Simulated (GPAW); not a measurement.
Write an ASE script for GPAW 26.7.0 that does the following.

```
Task                : equation of state
Functional          : LDA
Potentials or basis : the program's PAW data sets (release 1.2.1) made for this functional
Cutoff              : 600 eV
Basis               : pw
k mesh              : 6 × 6 × 5
Occupations         : fermi-dirac, width 0.05 eV
Spin                : no spin polarisation
Maxiter             : 150
Eos scales          : [0.94, 0.96, 0.98, 1.0, 1.02, 1.04, 1.06]
```

Crystal: TiP.

```
CELL_PARAMETERS angstrom
4.23391 0.00000 0.00000
-2.11696 3.66667 0.00000
0.00000 0.00000 4.87092
ATOMIC_POSITIONS crystal
Ti 0.33333 0.66667 0.25000
Ti 0.66667 0.33333 0.75000
P 0.66667 0.33333 0.25000
P 0.33333 0.66667 0.75000
```

The cell comes from a database or a generator and needn't be the stable form of this composition.

These files were run (other wordings do the same):

run.py

```python
from ase import Atoms
from ase.eos import EquationOfState
from ase.io import Trajectory
from ase.units import GPa
from gpaw import GPAW, PW

atoms = Atoms(['Ti', 'Ti', 'P', 'P'],
              cell=[[4.2339101657, 0.0, 0.0],
                    [-2.1169550828, 3.6666737608, 0.0],
                    [0.0, 0.0, 4.870924]],
              scaled_positions=[[0.3333333333, 0.6666666667, 0.25],
                                [0.6666666667, 0.3333333333, 0.75],
                                [0.6666666667, 0.3333333333, 0.25],
                                [0.3333333333, 0.6666666667, 0.75]],
              pbc=True)

traj = Trajectory('eos.traj', 'w')
volumes, energies = [], []
for x in [0.94, 0.96, 0.98, 1.0, 1.02, 1.04, 1.06]:
    a = atoms.copy()
    a.set_cell(atoms.cell * x**(1 / 3), scale_atoms=True)
    calc = GPAW(mode=PW(600),
                xc='LDA',
                kpts={'size': (6, 6, 5), 'gamma': True},
                occupations={'name': 'fermi-dirac', 'width': 0.05},
                nbands=33,
                convergence={'density': 1e-05, 'energy': 1e-05},
                maxiter=150,
                txt=f'eos-{x:.2f}.txt')
    a.calc = calc
    energies.append(a.get_potential_energy(force_consistent=True))
    volumes.append(a.get_volume())
    p = -a.get_stress()[:3].mean() / GPa
    calc.write(f'eos-{x:.2f}.gpw')
    traj.write(a)
    print(f'{x:.2f} {volumes[-1]:10.4f} A^3 {energies[-1]:14.6f} eV {p:9.3f} GPa', flush=True)

v0, e0, B = EquationOfState(volumes, energies, eos='birchmurnaghan').fit()
print(f'V0 = {v0:.4f} A^3, E0 = {e0:.6f} eV, B0 = {B / GPa:.2f} GPa')
```

Potentials or basis: the program's PAW data sets (release 1.2.1) made for this functional, pw.

Launch:

```bash
$ OMP_NUM_THREADS=1 python run.py
```

Results of the run:

* Equilibrium volume: 17.90 Å³/atom
* Bulk modulus at fixed shape and positions: 119 GPa
* Pressure derivative of the bulk modulus: 4.0

Caveat: the cell was scaled at fixed shape and fractional positions, which overstates the stiffness of a crystal with free parameters, most of all of layers and chains.

It took 5.2 min on 1 thread of Intel(R) Xeon(R) Platinum 8259CL CPU @ 2.50GHz (Skylake/Cascade Lake), on a shared host, peak memory 0.41 GiB.
